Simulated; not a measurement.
**TiAu under changes of volume**

One of the cells (17.228 Å³/atom); the others are scaled copies at fixed shape and fractional positions:

```
Au Ti
1.0
     3.25400    0.00000    0.00000
     0.00000    3.25400    0.00000
     0.00000    0.00000    3.25400
Au Ti
1 1
Cartesian
  0.0000 0.0000 0.0000
  1.6270 1.6270 1.6270
```

Measurements of this composition are mostly on another form, of space group No. 51.

```yaml
Program: an electronic-structure code
Functional: PBE
Potentials_or_basis: all-electron LAPW, scalar-relativistic
Cutoff: 263 eV (chosen from the basis error)
Basis_error_allowed: 0.0005 eV/atom
k_mesh: 8 × 8 × 8
Occupations: fermi-dirac, width 0.05 eV
Spin: no spin polarisation
```

| volume (Å³/atom) | energy over the lowest point (meV/atom) | pressure (GPa) |
| --- | --- | --- |
| 16.194 | 39.02 | 11.7 |
| 16.538 | 18.39 | 7.8 |
| 16.883 | 5.67 | 4.3 |
| 17.228 | 0.00 | 1.2 |
| 17.572 | ? | ? |
| 17.917 | 6.87 | -4.0 |
| 18.261 | 18.12 | -6.2 |

What does the run at 17.572 Å³/atom give?

Energy over the lowest point 0.63 meV/atom; pressure -1.6 GPa.

Worked out: A Birch-Murnaghan fit of order 3 (a polynomial in V^(-2/3)) to the other rows has its minimum at 17.36 Å³/atom with B0 = V·E''(V) = 141 GPa and B' = 4.8. It gives 0.63 meV/atom at 17.572 Å³/atom, against the run's 0.63, and -dE/dV = -1.6 GPa, against -1.6.

Energies are extrapolated to zero smearing.

Run times: 7 timed runs behind this (PBE single point; inputs of 2 atoms) took 24 to 30 s of wall time each (median 28 s), on one thread of Intel Xeon at 2.5 GHz (Skylake/Cascade Lake). Launch command: `dft run input.yaml --threads 1 --pin off --max-ram 3072MiB --backend cpu --events-out ev --progress --plain --runs-dir out`. The hosts were shared, so the times are rough. The program was a development build.
